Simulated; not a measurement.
A calculation with the unnamed code. Plane-wave DFT: an element X is put into a periodic supercell of the crystal below and the atoms relax. X is one of the candidates, and is told by the neutral defect's formation energy over the elements (uncorrected), its moments where the run had spin, and its relaxed neighbours, eight at most.

```
cell
1.0
     5.1896    0.0000   -0.0120
     0.0000    5.2421    0.0000
    -0.8921    0.0000    5.3037
Zr O
4 8
Direct
  0.7242 0.9562 0.7900
  0.7242 0.5438 0.2900
  0.2758 0.4562 0.7100
  0.2758 0.0438 0.2100
  0.0650 0.1736 0.8500
  0.0650 0.3264 0.3500
  0.5490 0.2568 0.0245
  0.4510 0.7568 0.4755
  0.5490 0.2432 0.5245
  0.4510 0.7432 0.9755
  0.9350 0.6736 0.6500
  0.9350 0.8264 0.1500
```

| quantity | value |
| --- | --- |
| host atoms in supercell | 24 |
| functional | PBE |
| wave cutoff | 420 eV |
| k mesh | 2, 2, 2 |
| k shift | 0.5, 0.5, 0.5 mesh steps |
| gaussian smearing | 0.02 eV |
| start displacement | 0 angstrom |
| electrons started on | no chosen atoms |
| candidate elements | Li, C, Mg, Br, Y, Bi |
| found formation energy | 7.779 eV |
| found largest move from host sites | 1.35 angstrom |

| supercell vector | supercell times a (host cell vectors) | supercell times b (host cell vectors) | supercell times c (host cell vectors) |
| --- | --- | --- | --- |
| A | -1 | 0 | -1 |
| B | 1 | 1 | 0 |
| C | 1 | -1 | 0 |

```csv
change element,change kind,change place a (host cell vectors),change place b (host cell vectors),change place c (host cell vectors)
X,on Zr,0.7242,-0.0438,-0.21
```

```csv
found neighbour element,found neighbour distance (angstrom)
O,1.284
O,1.285
O,1.315
O,2.569
Zr,2.606
```

Q: Which element is X?

A: C.

Caveats: the supercell is small.

Run times: 4 timed runs behind this (inputs of 12 to 24 atoms) needed 1.1 to 47 s of wall time each, on 8 threads of Arm Neoverse V2. For example: PBE single point (24 atoms), 1.1 s; PBE cell relaxation (12 atoms), 20 s; PBE relaxation (24 atoms), 47 s. Launch command: `dft run input.yaml --threads 8 --pin off --max-ram 16384MiB --backend cpu --events-out ev --progress --plain --runs-dir out`. This isn't a like-for-like benchmark. The machines were shared, so the times are rough. The program was a development build.
